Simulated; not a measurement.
Runs of the program on Fe2B. It takes space group I4/mcm (No. 140, tetragonal). Conventional cell: a = 5.099 Å, b = 5.099 Å, c = 4.240 Å, α = 90.00°, β = 90.00°, γ = 90.00°. Around Fe (site symmetry m2m) lie 4 B at 2.18 Å and 3 Fe at 2.41 to 2.43 Å. B (site symmetry 422) is surrounded by 2 B at 2.12 Å and 8 Fe at 2.18 Å.

```tsv
cell	target pressure (GPa)	gap on the mesh (eV)	pressure (GPa)	moment (μB)
relaxed to 5 GPa	5	none	5.0	6.12
relaxed	0	none	0.0	(a)
relaxed to 30 GPa	30	none	30.0	4.36
relaxed to 20 GPa	20	none	20.0	(b)
relaxed to 2 GPa	2	none	2.0	6.34
```

Alike in all rows: task relaxation of cell and atoms; level PBEsol; potentials or basis built-in PAW; spin collinear, ferromagnetic start; k mesh 8 × 8 × 8; cutoff (eV) 420; smearing fermi-dirac 0.05 eV.

Task: Estimate the missing entries.

Result: (a) 6.49; (b) 5.23.

Caveats: the plane-wave basis is chosen anew once the cell has moved, so the energies of steps on either side of that aren't comparable; the PAW data sets come from PBE, with cores solved anew for the run's functional, which leaves a small shift of forces and pressure.

A gap of «none» marks a metal or a gap under the smearing width.

Timing: 5 timed runs behind this (PBEsol cell relaxation; inputs of 6 atoms) took 70 s to 1.7 min of wall time each (median 83 s), on 2 threads of Intel Xeon Platinum 8259CL (Skylake/Cascade Lake). The hosts were shared with other jobs. The program was a development build.
